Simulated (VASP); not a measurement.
# H4CN2O (P-42_1m) in VASP: settings compared

Aim: see how the results for H4CN2O move with the level of theory and the settings. Levels: PBE, r2SCAN. Tasks: electric field gradients.

All numbers are computed with VASP 6.6.1; they aren't measurements. Logs are shortened: lines on timing, memory, paths and dates and some standing lists are left out, and cuts for length are marked.

## Step 1: Starting point

It takes space group P-42_1m (No. 113, tetragonal). Conventional cell: a = 5.578 Å, b = 5.578 Å, c = 4.686 Å, α = 90.00°, β = 90.00°, γ = 90.00°. H (site symmetry m) is surrounded by 1 N at 1.00 Å. H (site symmetry m) has 1 N at 1.00 Å as nearest neighbours. C (site symmetry 2mm) has 1 O at 1.26 Å and 2 N at 1.34 Å as nearest neighbours. N (site symmetry m) is surrounded by 2 H at 1.00 Å. O (site symmetry 2mm) is surrounded by 1 C at 1.26 Å.

## Step 2: Electric field gradients, PBE

File INCAR:

```
SYSTEM = H4CN2O
  ALGO = Fast
  EDIFF = 1E-8
  ENCUT = 520
  GGA = PE
  ISIF = 2
  ISMEAR = -1
  LASPH = .TRUE.
  LCHARG = .FALSE.
  LEFG = .TRUE.
  LREAL = Auto
  LWAVE = .FALSE.
  NBANDS = 38
  NELM = 100
  PREC = Accurate
  SIGMA = 0.02
```

File KPOINTS:

```
k-points
0
G
  5 5 5
  0 0 0
```

File POSCAR:

```
H4CN2O
1.0
    5.5780000000      0.0000000000      0.0000000000
    0.0000000000      5.5780000000      0.0000000000
    0.0000000000      0.0000000000      4.6860000000
H C N O
8 2 4 2
Direct
    0.2541000000      0.7541000000      0.2856000000
    0.7541000000      0.7459000000      0.7144000000
    0.7459000000      0.2459000000      0.2856000000
    0.2459000000      0.2541000000      0.7144000000
    0.1429000000      0.6429000000      0.9661000000
    0.6429000000      0.8571000000      0.0339000000
    0.8571000000      0.3571000000      0.9661000000
    0.3571000000      0.1429000000      0.0339000000
    0.0000000000      0.5000000000      0.3282600000
    0.5000000000      0.0000000000      0.6717400000
    0.1447900000      0.6447900000      0.1785100000
    0.6447900000      0.8552100000      0.8214900000
    0.8552100000      0.3552100000      0.1785100000
    0.3552100000      0.1447900000      0.8214900000
    0.0000000000      0.5000000000      0.5962600000
    0.5000000000      0.0000000000      0.4037400000
```

Potentials or basis: VASP PAW PBE potentials, release 64 (H, C, N, O).

The run is started by

```sh
> cat potpaw_PBE.64/H/POTCAR potpaw_PBE.64/C/POTCAR potpaw_PBE.64/N/POTCAR potpaw_PBE.64/O/POTCAR > POTCAR
> mpirun -np 1 vasp_std > vasp.out
```

OUTCAR:

```text
SYSTEM = H4CN2O
   EDIFF = 1E-8
   ENCUT = 520
   GGA = PE
   ISIF = 2
   ISMEAR = -1
   LASPH = .TRUE.
   LREAL = Auto
   NELM = 100
   PREC = Accurate

 ion  position               nearest neighbor table
   1  0.254  0.754  0.286-  11 1.00
   2  0.754  0.746  0.714-  12 1.00
   3  0.746  0.246  0.286-  13 1.00
   4  0.246  0.254  0.714-  14 1.00
   5  0.143  0.643  0.966-  11 1.00
   6  0.643  0.857  0.034-  12 1.00
   7  0.857  0.357  0.966-  13 1.00
   8  0.357  0.143  0.034-  14 1.00
   9  0.000  0.500  0.328-  15 1.26  13 1.34  11 1.34
  10  0.500  0.000  0.672-  16 1.26  14 1.34  12 1.34
  11  0.145  0.645  0.179-   5 1.00   1 1.00   9 1.34
  12  0.645  0.855  0.821-   6 1.00   2 1.00  10 1.34
  13  0.855  0.355  0.179-   7 1.00   3 1.00   9 1.34
  14  0.355  0.145  0.821-   8 1.00   4 1.00  10 1.34
  15  0.000  0.500  0.596-   9 1.26
  16  0.500  0.000  0.404-  10 1.26

  LATTYP: Found a simple tetragonal cell.
 ALAT       =     5.5780000000
 C/A-ratio  =     0.8400860523

  Lattice vectors:

 A1 = (   5.5780000000,   0.0000000000,   0.0000000000)
 A2 = (   0.0000000000,   5.5780000000,   0.0000000000)
 A3 = (   0.0000000000,   0.0000000000,   4.6860000000)

Analysis of symmetry for initial positions (statically):
=====================================================================
 Subroutine PRICEL returns:
 Original cell was already a primitive cell.

 Routine SETGRP: Setting up the symmetry group for a
 simple tetragonal supercell.

 Subroutine GETGRP returns: Found  8 space group operations
 (whereof  4 operations were pure point group operations)
 out of a pool of 16 trial point group operations.

The static configuration has the point symmetry S_4 .
 The point group associated with its full space group is D_2d.

Analysis of symmetry for dynamics (positions and initial velocities):
=====================================================================
 Subroutine PRICEL returns:
 Original cell was already a primitive cell.

 Routine SETGRP: Setting up the symmetry group for a
 simple tetragonal supercell.
[... 884 lines left out ...]
     36      10.5593      0.00000
 [bands above 36 left out]

------------------------ aborting loop because EDIFF is reached ----------------------------------------

  FORCE on cell =-STRESS in cart. coord.  units (eV):
  Direction    XX          YY          ZZ          XY          YZ          ZX
  --------------------------------------------------------------------------------------
  -------------------------------------------------------------------------------------
  Total        3.7545214      3.7545214      9.0120167      0.0000000      0.0000000      0.0000000
  in kB       41.2577804     41.2577804     99.0314790      0.0000000      0.0000000      0.0000000
  external PRESSURE =      60.5156799 kB  Pullay stress =       0.0000000 kB

 VOLUME and BASIS-vectors are now :
 -----------------------------------------------------------------------------
  energy-cutoff  :      520.00
  volume of cell :      145.80
      direct lattice vectors                 reciprocal lattice vectors
     5.578000000  0.000000000  0.000000000     0.179275726  0.000000000  0.000000000
     0.000000000  5.578000000  0.000000000     0.000000000  0.179275726  0.000000000
     0.000000000  0.000000000  4.686000000     0.000000000  0.000000000  0.213401622

 POSITION                                       TOTAL-FORCE (eV/Angst)
 -----------------------------------------------------------------------------------
      1.41737      4.20637      1.33832         0.634306      0.634306      0.307589
      4.20637      4.16063      3.34768         0.634306     -0.634306     -0.307589
      4.16063      1.37163      1.33832        -0.634306     -0.634306      0.307589
      1.37163      1.41737      3.34768        -0.634306      0.634306     -0.307589
      0.79710      3.58610      4.52714         0.041465      0.041465     -1.012120
      3.58610      4.78090      0.15886         0.041465     -0.041465      1.012120
[... 8 lines left out ...]
      0.00000      2.78900      2.79407        -0.000000     -0.000000      1.235400
      2.78900      0.00000      1.89193        -0.000000     -0.000000     -1.235400
 -----------------------------------------------------------------------------------
    total drift:                                0.000000      0.000000      0.000000

  FREE ENERGIE OF THE ION-ELECTRON SYSTEM (eV)
  ---------------------------------------------------
  free  energy   TOTEN  =       -97.2316607243 eV

  energy  without entropy=      -97.2316607243  energy(sigma->0) =      -97.23166072

 Electric field gradients (V/A^2)
---------------------------------------------------------------------
 ion       V_xx      V_yy      V_zz      V_xy      V_xz      V_yz
---------------------------------------------------------------------
   1       0.952     0.952    -1.905    23.319    16.745    16.745
   2       0.952     0.952    -1.905   -23.319   -16.745    16.745
   3       0.952     0.952    -1.905    23.319   -16.745   -16.745
   4       0.952     0.952    -1.905   -23.319    16.745   -16.745
   5     -19.488   -19.488    38.976     3.246     0.027     0.027
   6     -19.488   -19.488    38.976    -3.246    -0.027     0.027
[... 8 lines left out ...]
  15     -59.085   -59.085   118.171   -63.304    -0.000    -0.000
  16     -59.085   -59.085   118.171    63.304    -0.000    -0.000
---------------------------------------------------------------------

 Electric field gradients after diagonalization (V/A^2)
 (convention: |V_zz| > |V_xx| > |V_yy|)
----------------------------------------------------------------------
 ion       V_xx      V_yy      V_zz     asymmetry (V_yy - V_xx)/ V_zz
----------------------------------------------------------------------
   1     -22.366   -15.874    38.240       0.170
   2     -22.366   -15.874    38.240       0.170
   3     -22.366   -15.874    38.240       0.170
   4     -22.366   -15.874    38.240       0.170
   5     -22.734   -16.242    38.976       0.167
   6     -22.734   -16.242    38.976       0.167
[... 8 lines left out ...]
  15     118.171     4.219  -122.390       0.931
  16     118.171     4.219  -122.390       0.931
----------------------------------------------------------------------

           NMR quadrupolar parameters

 Cq : quadrupolar parameter    Cq=e*Q*V_zz/h
 eta: asymmetry parameters     (V_yy - V_xx)/ V_zz
 Q  : nuclear electric quadrupole moment in mb (millibarn)
----------------------------------------------------------------------
 ion       Cq(MHz)       eta       Q (mb)
----------------------------------------------------------------------
   1       0.092       0.170       1.000
   2       0.092       0.170       1.000
   3       0.092       0.170       1.000
   4       0.092       0.170       1.000
   5       0.094       0.167       1.000
   6       0.094       0.167       1.000
[... 8 lines left out ...]
  15      -0.296       0.931       1.000
  16      -0.296       0.931       1.000
----------------------------------------------------------------------
```

Run time: 2.4 min. Hardware: 1 thread of Intel Xeon Platinum 8259CL at 2.50GHz (Skylake/Cascade Lake), shared host; peak memory 0.26 GiB.

What came out:

| Quantity | Value |
| --- | --- |
| Free energy | -97.2317 eV |
| Pressure | 6.1 GPa |
| Largest force | 1.235 eV/Å |
| Band gap on the k mesh | 5.20 eV, direct |

Forces in eV/Å, atoms in the order of the input:
```
H    0.634  0.634  0.308
H    0.634 -0.634 -0.308
H   -0.634 -0.634  0.308
H   -0.634  0.634 -0.308
H    0.041  0.041 -1.012
H    0.041 -0.041  1.012
H   -0.041 -0.041 -1.012
H   -0.041  0.041  1.012
C    0.000  0.000 -0.692
C    0.000  0.000  0.692
N   -0.200 -0.200  0.417
N   -0.200  0.200 -0.417
N    0.200  0.200  0.417
N    0.200 -0.200 -0.417
O    0.000  0.000  1.235
O    0.000  0.000 -1.235
```

Electric field gradients, principal values (V/Å²):
| atom | Vxx | Vyy | Vzz |
| --- | --- | --- | --- |
| 1 H | -15.874 | -22.366 | 38.240 |
| 2 H | -15.874 | -22.366 | 38.240 |
| 3 H | -15.874 | -22.366 | 38.240 |
| 4 H | -15.874 | -22.366 | 38.240 |
| 5 H | -16.242 | -22.734 | 38.976 |
| 6 H | -16.242 | -22.734 | 38.976 |
| 7 H | -16.242 | -22.734 | 38.976 |
| 8 H | -16.242 | -22.734 | 38.976 |
| 9 C | -16.087 | -18.844 | 34.931 |
| 10 C | -16.087 | -18.844 | 34.931 |
| 11 N | 25.977 | 48.242 | -74.219 |
| 12 N | 25.977 | 48.242 | -74.219 |
| 13 N | 25.977 | 48.242 | -74.219 |
| 14 N | 25.977 | 48.242 | -74.219 |
| 15 O | 4.219 | 118.171 | -122.390 |
| 16 O | 4.219 | 118.171 | -122.390 |

Caveat: the standard files for N, O and F lose accuracy on very short bonds; an odd mesh through Γ misses points on the zone boundary, where band edges often lie; forces of over 1 eV/Å show positions far from the minimum, so gaps and moduli don't describe the material at rest.

## Step 3: Electric field gradients, r2SCAN

File POSCAR:

```
H4CN2O
1.0
    5.5780000000      0.0000000000      0.0000000000
    0.0000000000      5.5780000000      0.0000000000
    0.0000000000      0.0000000000      4.6860000000
H C N O
8 2 4 2
Direct
    0.2597041260      0.7597041260      0.2843051648
    0.7597041260      0.7402958740      0.7156948352
    0.7402958740      0.2402958740      0.2843051648
    0.2402958740      0.2597041260      0.7156948352
    0.1437056438      0.6437056438      0.9627846422
    0.6437056438      0.8562943562      0.0372153578
    0.8562943562      0.3562943562      0.9627846422
    0.3562943562      0.1437056438      0.0372153578
    0.0000000000      0.5000000000      0.3301673905
    0.5000000000      0.0000000000      0.6698326095
    0.1460228505      0.6460228505      0.1802960050
    0.6460228505      0.8539771495      0.8197039950
    0.8539771495      0.3539771495      0.1802960050
    0.3539771495      0.1460228505      0.8197039950
    0.0000000000      0.5000000000      0.6017007566
    0.5000000000      0.0000000000      0.3982992434
```

File INCAR.step1:

```
SYSTEM = H4CN2O
PREC = Accurate
ENCUT = 520
ISMEAR = -1
SIGMA = 0.02
LREAL = Auto
LASPH = .TRUE.
NELM = 100
NBANDS = 38
GGA = PE
ALGO = Normal
EDIFF = 1E-4
LWAVE = .TRUE.
LCHARG = .FALSE.
```

File INCAR.step2:

```
SYSTEM = H4CN2O
PREC = Accurate
ENCUT = 520
EDIFF = 1E-8
ISMEAR = -1
SIGMA = 0.02
LREAL = Auto
LASPH = .TRUE.
NELM = 100
ALGO = Normal
ISIF = 2
LWAVE = .FALSE.
LCHARG = .FALSE.
METAGGA = R2SCAN
LMIXTAU = .TRUE.
LEFG = .TRUE.
NBANDS = 38
ISTART = 1
```

File KPOINTS:

```
regular mesh
0
G
  5 5 5
  0 0 0
```

Potentials or basis: VASP PAW PBE potentials, release 64 (H, C, N, O).

The run is started by

```sh
> cat potpaw_PBE.64/H/POTCAR potpaw_PBE.64/C/POTCAR potpaw_PBE.64/N/POTCAR potpaw_PBE.64/O/POTCAR > POTCAR
> cp INCAR.step1 INCAR
> mpirun -np 1 vasp_std > vasp.out
> cp INCAR.step2 INCAR
> mpirun -np 1 vasp_std > vasp.out
```

OUTCAR:

```text
SYSTEM = H4CN2O
   PREC = Accurate
   ENCUT = 520
   EDIFF = 1E-8
   ISMEAR = -1
   LREAL = Auto
   LASPH = .TRUE.
   NELM = 100
   ISIF = 2
   METAGGA = R2SCAN
   ISTART = 1

 ion  position               nearest neighbor table
   1  0.260  0.760  0.284-  11 1.02
   2  0.760  0.740  0.716-  12 1.02
   3  0.740  0.240  0.284-  13 1.02
   4  0.240  0.260  0.716-  14 1.02
   5  0.144  0.644  0.963-  11 1.02
   6  0.644  0.856  0.037-  12 1.02
   7  0.856  0.356  0.963-  13 1.02
   8  0.356  0.144  0.037-  14 1.02
   9  0.000  0.500  0.330-  15 1.27  13 1.35  11 1.35
  10  0.500  0.000  0.670-  16 1.27  14 1.35  12 1.35
[... 989 lines left out ...]
  15     -63.915   -63.915   127.829   -62.359    -0.000    -0.000
  16     -63.915   -63.915   127.829    62.359    -0.000     0.000
---------------------------------------------------------------------

 Electric field gradients after diagonalization (V/A^2)
 (convention: |V_zz| > |V_xx| > |V_yy|)
----------------------------------------------------------------------
 ion       V_xx      V_yy      V_zz     asymmetry (V_yy - V_xx)/ V_zz
----------------------------------------------------------------------
   1     -19.221   -12.967    32.188       0.194
   2     -19.221   -12.967    32.188       0.194
   3     -19.221   -12.967    32.188       0.194
   4     -19.221   -12.967    32.188       0.194
   5     -19.538   -13.322    32.860       0.189
   6     -19.538   -13.322    32.860       0.189
[... 8 lines left out ...]
  15    -126.274    -1.556   127.829       0.976
  16    -126.274    -1.556   127.829       0.976
----------------------------------------------------------------------

           NMR quadrupolar parameters

 Cq : quadrupolar parameter    Cq=e*Q*V_zz/h
 eta: asymmetry parameters     (V_yy - V_xx)/ V_zz
 Q  : nuclear electric quadrupole moment in mb (millibarn)
----------------------------------------------------------------------
 ion       Cq(MHz)       eta       Q (mb)
----------------------------------------------------------------------
   1       0.078       0.194       1.000
   2       0.078       0.194       1.000
   3       0.078       0.194       1.000
   4       0.078       0.194       1.000
   5       0.079       0.189       1.000
   6       0.079       0.189       1.000
[... 8 lines left out ...]
  15       0.309       0.976       1.000
  16       0.309       0.976       1.000
----------------------------------------------------------------------
```

OUTCAR.step1:

```text
SYSTEM = H4CN2O
   PREC = Accurate
   ENCUT = 520
   ISMEAR = -1
   LREAL = Auto
   LASPH = .TRUE.
   NELM = 100
[... 965 lines left out ...]
      3.59059      4.77641      0.17439         0.001309     -0.001309     -0.020712
[... 8 lines left out ...]
      0.00000      2.78900      2.81957        -0.000000      0.000000      0.320997
      2.78900      0.00000      1.86643        -0.000000      0.000000     -0.320997
 -----------------------------------------------------------------------------------
    total drift:                                0.000000      0.000000     -0.000000

  FREE ENERGIE OF THE ION-ELECTRON SYSTEM (eV)
  ---------------------------------------------------
  free  energy   TOTEN  =       -97.3675913202 eV

  energy  without entropy=      -97.3675913202  energy(sigma->0) =      -97.36759132
```

Run time: 7.5 min. Hardware: 1 thread of Intel Xeon Platinum 8259CL at 2.50GHz (Skylake/Cascade Lake), shared host; peak memory 0.29 GiB.

What came out:

```
Free energy            : -104.8089 eV
Pressure               : -2.0 GPa
Largest force          : 0.288 eV/Å
Band gap on the k mesh : 5.56 eV, direct
```

Forces in eV/Å, atoms in the order of the input:
```
H   -0.183 -0.183 -0.126
H   -0.183  0.183  0.126
H    0.183  0.183 -0.126
H    0.183 -0.183  0.126
H   -0.012 -0.012  0.276
H   -0.012  0.012 -0.276
H    0.012  0.012  0.276
H    0.012 -0.012 -0.276
C    0.000  0.000 -0.129
C    0.000  0.000  0.129
N    0.028  0.028 -0.017
N    0.028 -0.028  0.017
N   -0.028 -0.028 -0.017
N   -0.028  0.028  0.017
O    0.000  0.000 -0.167
O    0.000  0.000  0.167
```

Levels at points of the mesh, in eV from the valence-band top:
| k point | band 20 | band 21 | band 22 | band 23 | band 24 | band 25 | band 26 | band 27 | band 28 | band 29 |
| --- | --- | --- | --- | --- | --- | --- | --- | --- | --- | --- |
| (0.00, 0.00, 0.00) | -1.20 | -1.07 | -0.64 | -0.64 | 0.00 | 5.56 | 6.42 | 6.42 | 8.48 | 9.58 |

Electric field gradients, principal values (V/Å²):
```
atom      Vxx       Vyy      Vzz
 1 H  -12.967   -19.221   32.188
 2 H  -12.967   -19.221   32.188
 3 H  -12.967   -19.221   32.188
 4 H  -12.967   -19.221   32.188
 5 H  -13.322   -19.538   32.860
 6 H  -13.322   -19.538   32.860
 7 H  -13.322   -19.538   32.860
 8 H  -13.322   -19.538   32.860
 9 C  -18.070   -20.135   38.205
10 C  -18.070   -20.135   38.205
11 N   26.413    50.617  -77.030
12 N   26.413    50.617  -77.030
13 N   26.413    50.617  -77.030
14 N   26.413    50.617  -77.030
15 O   -1.556  -126.274  127.829
16 O   -1.556  -126.274  127.829
```

Caveat: the PAW data sets were made with another functional, which shifts forces and pressure a little; an odd mesh through Γ misses points on the zone boundary, where band edges often lie.
